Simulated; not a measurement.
## TlCl (Cmcm), clamped-ion strain scan

All numbers below come from DFT PBE+D3(BJ), scalar-relativistic, plane waves, PAW. Cutoff 420 eV, Γ-centred 6×6×6 k-points, Gaussian smearing of 0.05 eV. Spin–orbit coupling is left out, which matters for the heavy elements here. No spin polarisation. Energies are free energies at this smearing, counted from the undisturbed cell; pressure is positive in compression.

Zero of the scan (as given, not relaxed at this level; it stands at 0.3 GPa; this form isn't the usual structure):

```xyz
4
Lattice="2.1357 -6.1110 0.0000 2.1357 6.1110 0.0000 0.0000 0.0000 4.7171" Properties=species:S:1:pos:R:3 pbc="T T T"
Tl    2.1357    1.3829    3.5378
Tl    2.1357   -1.3829    1.1793
Cl    2.1357   -4.3572    1.1793
Cl    2.1357    4.3572    3.5378
```

The cell is strained by ε times the Voigt pattern (1, 0, 0, 0, 0, 0) (xx, yy, zz, yz, xz, xy; engineering shear) with fractional coordinates fixed.

| ε | ΔE (meV/atom) | stress summed along the pattern (GPa, tension positive) | pressure (GPa) | gap on the mesh (eV) |
| --- | --- | --- | --- | --- |
| -0.0200 | 1.4 | -0.60 | 0.5 | 2.67 |
| -0.0150 | 0.8 | -0.46 | 0.4 | 2.69 |
| -0.0100 | 0.5 | -0.34 | 0.3 | 2.69 |
| -0.0050 | 0.2 | -0.24 | 0.3 | 2.69 |
| 0.0000 | 0.0 | -0.15 | 0.3 | 2.70 |
| 0.0050 | -0.1 | -0.09 | 0.3 | 2.70 |
| 0.0100 | -0.2 | -0.05 | 0.3 | 2.71 |
| 0.0150 | -0.2 | -0.04 | 0.4 | 2.71 |
| 0.0175 | -0.3 | -0.04 | 0.5 | 2.71 |
| 0.0200 | -0.3 | -0.05 | 0.5 | 2.71 |

Time and hardware: 10 of the runs behind this (PBE+D3(BJ) single point; inputs of 4 atoms) took 3.6 to 4 s of wall time each (median 3.7 s), on one thread (processor not recorded). Launch command: `dft run input.yaml --threads 1 --pin off --max-ram 1228MiB --backend cpu --events-out ev --progress --plain --runs-dir out`. The program was a development build.
